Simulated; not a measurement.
## CsPd₂F₅ single point

Input file of the program:

```yaml
crystal:
  lattice:
    - [-3.259719, 3.954669, 5.397445]
    - [6.519437, 0.0, 0.0]
    - [3.259719, 3.954669, -5.397445]
  atoms:
    - { symbol: Cs, position: [0.638, 0.388, 0.862] }
    - { symbol: Cs, position: [0.362, 0.612, 0.138] }
    - { symbol: Pd, position: [0.0, 0.0, 0.0] }
    - { symbol: Pd, position: [0.5, 0.0, 0.5] }
    - { symbol: Pd, position: [0.0, 0.0, 0.5] }
    - { symbol: Pd, position: [0.0, 0.5, 0.5] }
    - { symbol: F, position: [0.333, 0.083, 0.167] }
    - { symbol: F, position: [0.667, 0.917, 0.833] }
    - { symbol: F, position: [0.046, 0.369, 0.808] }
    - { symbol: F, position: [0.692, 0.869, 0.454] }
    - { symbol: F, position: [0.954, 0.131, 0.192] }
    - { symbol: F, position: [0.308, 0.631, 0.546] }
    - { symbol: F, position: [0.954, 0.631, 0.192] }
    - { symbol: F, position: [0.308, 0.131, 0.546] }
    - { symbol: F, position: [0.046, 0.869, 0.808] }
    - { symbol: F, position: [0.692, 0.369, 0.454] }
  symmetry: { tolerance: 0.0003 }
kpoints:
  mp_grid: { grid: [5, 5, 5], shift: [0, 0, 0] }
magnetization:
  spin_polarized: false
scf:
  occupations: { method: fermi_dirac }
  lower_state_search: "off"
  max_iter: 200
hamiltonian:
  pseudopotentials: { kind: paw }
  xc: pbe
basis:
  ecutwfc: 420
  fft_grid_basis: typed
output:
  forces: true
  stress: true
  eigenvalues: true
  bader: true
  populations: true
  elf: true
  write_potential: true
  volumetric_format: npy
  dos:
    e_range: [-12, 8]
    de: 0.05
    projected: { site_lists: { Cs: [Cs], F: [F], Pd: [Pd] } }
checkpoint:
  read: saved_state
```

The run starts from an earlier solution of this cell. 

Output (shortened):

```
Pseudopotentials: kind: paw
Pseudopotential: Cs, paw, valence charge 9, recommended cutoff 420 eV (normal), Cs.paw
Pseudopotential: Pd, paw, valence charge 18, recommended cutoff 420 eV (normal), Pd.paw
Pseudopotential: F, paw, valence charge 7, recommended cutoff 420 eV (normal), F.paw
Functional definition: PBE
  exchange = pbe_x(kappa = kappa, mu = beta*pi^2/3)
  correlation = pbe_c(beta = beta)
Crystal: 16 atoms, lattice volume = 278.316 Å³
Basis set: ecut = 420 eV, 5441 PW (Γ), exchange–correlation on 100×90×100 points (8 copies of the dense FFT grid, shifted against one another)
Bands: 96, of which v1, the nominal top of the filled ones, is band 80 counted from 1 (79 counted from 0)
Symmetry: 8 space group operations
Space group: Imma (ITA 74), of the structure as read, at distance tolerance 2.0e-3 Å
k-points: 27 of 125
Initial density: read from a saved state, or passed on in memory by an earlier SCF of this step, an earlier step, the calling program or the single point that the run made first
Functional: x = pbe(κ = 0.804, μ = 0.2195), c = pbe(β = 0.0667)
SCF iter   1: F=—  Δρ=1.33e-3  dr2=2.77e-3
SCF iter   2: F=—  Δρ=1.53e-3  dr2=2.21e-3
SCF iter   3: F=—  Δρ=3.04e-4  dr2=1.70e-4
SCF iter   4: F=—  Δρ=1.39e-4  dr2=5.82e-5
SCF iter   5: F=—  Δρ=9.21e-5  dr2=2.39e-5
SCF iter   6: F=—  Δρ=5.33e-5  dr2=1.13e-5
SCF iter   7: F=—  Δρ=3.16e-5  dr2=3.96e-6
SCF iter   8: F=—  Δρ=7.09e-6  dr2=1.56e-7
SCF iter   9: F=-47314.3702 eV  Δρ=1.59e-6  dr2=2.83e-9
Free energy (F): -47314.3702 eV
Harris-Foulkes:  -47314.3702 eV  (|F-HF|=5.27e-9)
Internal energy: -47313.9974 eV  (E = F + TS)
E sigma→0 (E₀):  -47314.1838 eV
Entropy (-TS):   -0.3728 eV (-23.302 meV/atom)
Fermi energy:    6.4409 eV
--- Per-component energies (eV) ---
  E_band       = -1826.2225
  E_kinetic    = 4380.8754
  E_local      = -21183.6590  (includes V_loc(G=0)·N_el)
  E_nonlocal   = 1675.8021
  E_hartree    = 8710.1031
  E_xc         = -1809.6785
  E_vxc        = -2106.1669  (∫ρ·V_xc dr)
  E_paw        = -27137.0357  (= ΣΔE_a)
  E_vpaw       = -2013.3033  (= ΣTr[D̂ρ^β])
  E_aug_tail   = 0.0214  (compensation charges beyond the density's cutoff)
  E_ewald      = -11950.4262
  E_smearing   = -0.3728  (= −TS)
--- Forces (eV/Å), atoms counted from 1 ---
  atom   1  Cs     0.0000     0.0000     0.0009
  atom   2  Cs     0.0000     0.0000    -0.0009
  atom   3  Pd     0.0000     0.0000     0.0000
  atom   4  Pd     0.0000     0.0000     0.0000
  atom   5  Pd     0.0000     0.0000     0.0000
  atom   6  Pd     0.0000     0.0000     0.0000
  atom   7  F      0.0000     0.0000    -0.1551
  atom   8  F      0.0000     0.0000     0.1551
  atom   9  F      0.0498     0.0743    -0.0134
  atom  10  F     -0.0498    -0.0743    -0.0134
  atom  11  F      0.0498    -0.0743     0.0134
  atom  12  F     -0.0498     0.0743     0.0134
  atom  13  F     -0.0498    -0.0743     0.0134
  atom  14  F      0.0498     0.0743     0.0134
  atom  15  F     -0.0498     0.0743    -0.0134
  atom  16  F      0.0498    -0.0743    -0.0134
--- Stress (GPa, compression-positive) ---
        1.5690       0.0000       0.0000
        0.0000       2.8127       0.0000
        0.0000       0.0000       2.7931
  P = ⅓ Tr σ = 2.3916 GPa (23.916 kbar)
--- Löwdin populations: 16 sites ---
  site symbol       q [e]
     0     Cs      8.2117
     1     Cs      8.2117
     2     Pd     16.5276
     3     Pd     16.5276
     4     Pd     16.6181
     5     Pd     16.6181
     6      F      7.6436
     7      F      7.6436
     8      F      7.6161
     9      F      7.6161
    10      F      7.6161
    11      F      7.6161
    12      F      7.6161
    13      F      7.6161
    14      F      7.6161
    15      F      7.6161
  spilling = 0.0067 (of n_electrons = 160.0000)
--- Bader charges: 16 sites ---
  site symbol  charge [e]  shift [e]
     0     Cs      0.9317     0.0000
     1     Cs      0.9317     0.0000
     2     Pd      1.1838     0.0043
     3     Pd      1.1838     0.0043
     4     Pd      1.0177     0.0035
     5     Pd      1.0177     0.0035
     6      F     -0.6535     0.0015
     7      F     -0.6535     0.0015
     8      F     -0.6199     0.0002
     9      F     -0.6199     0.0002
    10      F     -0.6199     0.0002
    11      F     -0.6199     0.0002
    12      F     -0.6199     0.0002
    13      F     -0.6199     0.0002
    14      F     -0.6199     0.0002
    15      F     -0.6199     0.0002
```

Origin: a database entry at a rescaled volume. Caveats: many states at the Fermi level without spin polarisation, so a magnetic state may lie lower.

The run behind this (16 atoms in its input) took 3.7 min on one thread (processor not recorded). The program was a development build.
